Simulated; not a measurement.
Ta2O5:

```
CELL_PARAMETERS angstrom
3.40078 0.00000 0.00000
-0.00806 3.86025 0.00000
-0.69986 -0.10829 8.18171
ATOMIC_POSITIONS crystal
Ta 0.51129 0.99623 0.53826
Ta 0.90726 0.00856 0.98015
O 0.58029 0.00034 0.77399
O 0.98289 0.98619 0.43012
O 0.47247 0.00858 0.10143
O 0.49368 0.49348 0.54791
O 0.99212 0.50661 0.95813
```

The cell comes from a database or a generator and needn't be the stable form of this composition.

```yaml
Program: an electronic-structure code
Task: relaxation of cell and atoms
Functional: BLYP
Potentials_or_basis: built-in PAW
Cutoff: "420 eV (not typed: the program's choice for these potentials)"
k_mesh: 8 × 7 × 4
Occupations: fermi-dirac, width 0.05 eV
Spin: no spin polarisation
```

At the start: volume 15.34 Å³/atom.

**Question.** Where does the relaxation end?

**Answer.** It ends after 26 steps and the volume is 14.46 Å³/atom (-5.8 %); space group C2/m (No. 12, to 0.05 Å).

The path:
| step | energy change (eV) | largest force (eV/Å) | volume (Å³) |
| --- | --- | --- | --- |
| 1 | 0.0000 | 0.2062 | 107.41 |
| 2 | -0.0376 | 0.2908 | 111.09 |
| 3 | -0.0658 | 0.3853 | 111.70 |
| 4 | -0.1191 | 0.6886 | 112.53 |
| 5 | -0.1996 | 0.6350 | 109.74 |
| 6 | -0.3407 | 0.7864 | 105.24 |
| 7 | -0.5803 | 0.8081 | 101.66 |
| 8 | -0.6955 | 0.5293 | 97.67 |
| 9 | -0.6996 | 0.5353 | 101.59 |
| 10 | -0.7729 | 0.0722 | 100.42 |
| 11 | -0.7758 | 0.0209 | 100.15 |
| 12 | -0.7758 | 0.0213 | 100.15 |
| 13 | -0.7759 | 0.0070 | 100.14 |
| 14 | -0.7759 | 0.0091 | 100.15 |
| 15 | -0.7760 | 0.0410 | 100.15 |
| 16 | -0.7762 | 0.0439 | 100.18 |
| 17 | -0.7790 | 0.0052 | 100.32 |
| 18 | -0.7788 | 0.0019 | 100.38 |
| 19 | -0.9015 | 0.0107 | 100.38 |
| 20 | -0.9139 | 0.1271 | 101.68 |
| 21 | -0.9205 | 0.0428 | 101.11 |
| 22 | -0.9206 | 0.0244 | 101.13 |
| 23 | -0.9206 | 0.0004 | 101.14 |
| 24 | -0.9259 | 0.0012 | 101.14 |
| 25 | -0.9259 | 0.0006 | 101.19 |
| 26 | -0.9261 | 0.0006 | 101.19 |

Final structure:
```
Ta O
1.0
     3.87540    0.00572   -0.27518
    -0.00270    3.93775    0.03894
    -1.45975   -0.03049    6.73414
Ta O
2 5
Cartesian
  1.4806 4.0500 3.0582
  1.7636 -0.1507 6.8474
  1.6234 -0.0192 4.9334
  3.3803 3.9383 2.3944
  1.3236 -0.0085 0.7771
  1.4781 1.9834 3.0115
  1.7661 1.9160 6.8942
```

Caveat: the plane-wave basis is chosen anew once the cell has moved, so the energies of steps on either side of that aren't comparable; the pressure holds a Pulay correction of +0.7 GPa for the finite cutoff; the PAW data sets come from PBE, with cores solved anew for the run's functional, which leaves a small shift of forces and pressure.

The BLYP cell relaxation behind this (7 atoms in its input) took 5.1 min on 4 threads of Arm Neoverse V2, with a peak memory of 0.66 GiB. Launch command: `dft run input.yaml --threads 4 --pin off --max-ram 11264MiB --backend cpu --events-out ev --progress --plain --runs-dir out`. The host was shared, so the time is rough. The program was a development build.
